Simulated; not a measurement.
# BN under changes of volume

One of the cells (8.249 Å³/atom); the others are scaled copies at fixed shape and fractional positions:

```
CELL_PARAMETERS angstrom
2.50804 0.00000 0.00000
-1.24671 2.17623 0.00000
-0.63067 -1.08812 3.02254
ATOMIC_POSITIONS crystal
N 0.66851 0.33238 0.98500
B 0.97964 0.98350 0.00181
```

The cell comes from a database or a generator and needn't be the stable form of this composition.

| Item | Value |
| --- | --- |
| Program | unnamed code |
| Functional | r2SCAN |
| Potentials or basis | all-electron LAPW, scalar-relativistic |
| Cutoff | 559 eV (chosen from the basis error) |
| Basis error allowed | 0.001 eV/atom |
| k mesh | 13 × 13 × 9 |
| Occupations | fermi-dirac, width 0.05 eV |
| Spin | no spin polarisation |

```csv
volume (Å³/atom),energy over the lowest point (meV/atom),pressure (GPa),gap on the mesh (eV),largest force (eV/Å)
7.754,30.20,19.7,3.25,3.150
7.919,?,?,?,?
8.084,3.69,6.5,3.28,2.873
8.249,0.00,0.8,3.29,2.745
8.414,1.97,-4.5,3.29,2.625
8.579,9.09,-9.3,3.30,2.511
8.744,20.92,-13.6,3.30,2.402
```

Question: What does the run at 7.919 Å³/atom give?

Answer: Energy over the lowest point 13.55 meV/atom; pressure 12.8 GPa; gap on the mesh 3.27 eV; largest force 3.008 eV/Å.

Worked out: A Birch-Murnaghan fit of order 3 (a polynomial in V^(-2/3)) to the other rows has its minimum at 8.27 Å³/atom with B0 = V·E''(V) = 271 GPa and B' = 3.6 at fixed shape and positions, which overstates the stiffness. It gives 13.55 meV/atom at 7.919 Å³/atom, against the run's 13.55, and -dE/dV = 12.8 GPa, against 12.8. A parabola through the other rows of the gap, of slope 0.672 eV per unit of ln V there, gives 3.27 eV, against the run's 3.27.

Energies are extrapolated to zero smearing.

Caveats: an odd mesh through Γ misses points on the zone boundary, where band edges often lie; forces of over 1 eV/Å show positions far from the minimum, so gaps and moduli don't describe the material at rest.

Time and hardware: 6 timed runs behind this (r2SCAN single point; inputs of 2 atoms) took 34 s of wall time each, on one thread of AMD EPYC 9R45 (Zen 5). Launch command: `dft run input.yaml --threads 1 --pin off --max-ram 3072MiB --backend cpu --events-out ev --progress --plain --runs-dir out`. The hosts were shared with other jobs. The program was a development build.
